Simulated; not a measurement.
Input and command of a plane-wave DFT calculation:

```yaml
crystal:
  lattice:
    - [6.2188310403, 0.0, 0.0]
    - [0.0, 4.9787845624, 0.0]
    - [0.0, 0.0, 26.0088766065]
  atoms:
    - { symbol: Al, position: [0.5, 0.9984424904, 0.307587295] }
    - { symbol: Al, position: [0.0, 0.9984424904, 0.307587295] }
    - { symbol: "N", position: [0.5, 0.6165575096, 0.307587295] }
    - { symbol: "N", position: [0.0, 0.6165575096, 0.307587295] }
    - { symbol: Al, position: [0.75, 0.4984424904, 0.3420990102] }
    - { symbol: Al, position: [0.25, 0.4984424904, 0.3420990102] }
    - { symbol: "N", position: [0.75, 0.1165575096, 0.3420990102] }
    - { symbol: "N", position: [0.25, 0.1165575096, 0.3420990102] }
    - { symbol: Al, position: [0.75, 0.9984424904, 0.4111224408] }
    - { symbol: Al, position: [0.25, 0.9984424904, 0.4111224408] }
    - { symbol: "N", position: [0.75, 0.6165575096, 0.4111224408] }
    - { symbol: "N", position: [0.25, 0.6165575096, 0.4111224408] }
    - { symbol: Al, position: [0.0, 0.4965143227, 0.4437720786] }
    - { symbol: Al, position: [0.5, 0.4965143227, 0.4437720786] }
    - { symbol: "N", position: [0.0, 0.1162351727, 0.4446308502] }
    - { symbol: "N", position: [0.5, 0.1162351727, 0.4446308502] }
    - { symbol: Al, position: [0.0, 1.0043883611, 0.5172264991] }
    - { symbol: Al, position: [0.5, 1.0043883611, 0.5172264991] }
    - { symbol: "N", position: [0.0, 0.6226809138, 0.5147177679] }
    - { symbol: "N", position: [0.5, 0.6226809138, 0.5147177679] }
    - { symbol: Al, position: [0.25, 0.4727364244, 0.539111736] }
    - { symbol: Al, position: [0.75, 0.4727364244, 0.539111736] }
    - { symbol: "N", position: [0.25, 0.1199543021, 0.5473494617] }
    - { symbol: "N", position: [0.75, 0.1199543021, 0.5473494617] }
    - { symbol: I, position: [0.8333333333, 0.7384572135, 0.6805962779] }
    - { symbol: H, position: [0.8333333333, 0.7384572135, 0.6142496984] }
basis:
  ecutwfc: 420
kpoints:
  mp_grid: { grid: [3, 3, 1] }
hamiltonian:
  xc: pbe
  dispersion: d3bj
scf:
  occupations: { method: gaussian, width: 0.05 }
output:
  forces: true
  eigenvalues: true
  write_density: true
  write_potential: true
  elf: true
  volumetric_format: npy
relax:
  adjacent_minimum: "off"
  f_tol: 0.04
  max_steps: 100
  constraints: [{ sites: [0, 1, 2, 3, 4, 5, 6, 7, 8, 9, 10, 11] }]
efield:
  axis: 3
  dipole_correction: true
  ramp_width: 0.04
```

```bash
dft run input.yaml --threads 2 --pin off --max-ram 6144MiB --backend cpu --events-out ev --progress --plain --runs-dir out
```

Processor: Arm Neoverse V1, 2 threads, on a host shared with other jobs.

**Question.** How long does it run, and how much memory does it take?

**Answer.** About 7.3 min on 2 threads of Arm Neoverse V1 (shared host), peak memory 1.2 GiB. It solves 83 bands at 5 k points (the mesh reduced by the symmetry that the task leaves, which can be less than the crystal's) with about 15791 plane waves, in 81 SCF iterations over 15 ionic steps.
